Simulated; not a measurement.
A series in temperature on La2O3

Plane-wave density functional theory, PAW datasets, Gaussian smearing 0.05 eV: harmonic lattice thermodynamics at fixed volume from displacements in the supercell given; kB is Boltzmann's constant. The results are calculated, by an electronic-structure code.

Structure of every row (space group P6/mmm, No. 191):
```
CELL_PARAMETERS angstrom
6.30190 0.00000 0.00000
-3.15090 5.45760 0.00000
0.00000 0.00000 3.25220
ATOMIC_POSITIONS crystal
La 0.33330 0.66670 0.50000
La 0.66670 0.33330 0.50000
O 0.50000 0.50000 0.00000
O 0.50000 0.00000 0.00000
O 0.00000 0.50000 0.00000
```

Settings of every row: paw set soft_2; functional PBEsol; spin treatment none; moment partition spheres; spin axis none; wave cutoff 420 eV; SCF start atoms; lower state search light; symmetry use detected; k mesh of unit cell 4x4x9; supercell 2x2x3.

Atom first moment, atom hubbard u: 0 on all atoms.

| row | temperature (K) | phonon entropy (kB per atom) | phonon heat capacity (kB per atom) | phonon free energy (meV per atom) |
| --- | --- | --- | --- | --- |
| 1 | 200 | 2.338 | 2.332 | 25.51 |
| 2 | 300 | 3.354 | 2.653 | 0.78 |
| 3 | 400 | ? | ? | ? |
| 4 | 500 | 4.769 | 2.862 | -70.1 |
| 5 | 600 | 5.295 | 2.903 | -113.53 |
| 6 | 700 | 5.745 | 2.928 | -161.14 |
| 7 | 800 | 6.137 | 2.944 | -212.37 |
| 8 | 900 | 6.484 | 2.956 | -266.78 |
| 9 | 1000 | 6.796 | 2.964 | -324.03 |

Question: what phonon entropy and phonon heat capacity should row 3 give?

Worked fit of phonon entropy. Entropy rises as the heat capacity times the change of ln T, so take t = ln(T / 300 K). The shown rows have t = -0.4055, 0, 0.5108, 0.6931, 0.8473, 0.9808, 1.0986, 1.204. Least squares give phonon entropy = 3.3728 + 2.64449 × t + 0.17175 × t² kB per atom; a straight line predicts inner rows, each left out in turn, worse (root mean square 0.042 against 0.013 kB per atom). The rows lie off it by 0.009, -0.019, 0.001, 0.007, 0.008, 0.005, -0.001, -0.010 (root mean square 0.0092 kB per atom), a smooth pattern that one more power would take up: the form is only approximate. The slope at t = 0, 2.64 kB per atom, estimates the heat capacity at 300 K. The withheld row has t = 0.2877, so the fit gives 3.3728 + 2.64449 × (0.2877) + 0.17175 × (0.2877)² = 4.148 kB per atom.

The calculation gave 4.138 kB per atom. The fit lies 0.010 kB per atom (0.22 % of the column's range) above it; its largest miss of a shown row is 0.019 kB per atom.

Worked fit of phonon heat capacity. At high temperature a harmonic heat capacity falls short of its limit by a term in 1/T², so take t = (100 K / T)². The shown rows have t = 0.25, 0.11111, 0.04, 0.02778, 0.02041, 0.01562, 0.01235, 0.01. Least squares give phonon heat capacity = 2.9975 − 3.4676 × t + 3.225 × t² kB per atom; a straight line predicts inner rows, each left out in turn, worse (root mean square 0.018 against 0.0028 kB per atom). The rows lie off it by 0.000, 0.001, -0.002, -0.001, 0.000, 0.000, 0.001, 0.001. The constant, 2.9975 kB per atom, is to be held against the harmonic limit of 3 k_B an atom. The withheld row has t = 0.0625, so the fit gives 2.9975 − 3.4676 × (0.0625) + 3.225 × (0.0625)² = 2.793 kB per atom.

The calculation gave 2.792 kB per atom. The fit lies 0.001 kB per atom (0.16 % of the column's range) above it, one unit of the last digit.

The other values of row 3: phonon free energy -31.63 meV per atom.

The PBEsol phonon run behind this took 6.9 min of wall time on 4 threads of Intel Xeon Platinum 8259CL (Skylake/Cascade Lake), with a peak memory of 7 GiB. Command: `dft run input.yaml --threads 4 --pin off --max-ram 8192MiB --backend cpu --events-out ev --progress --plain --runs-dir out`. The host was shared, so the time is rough. The program was a development build.
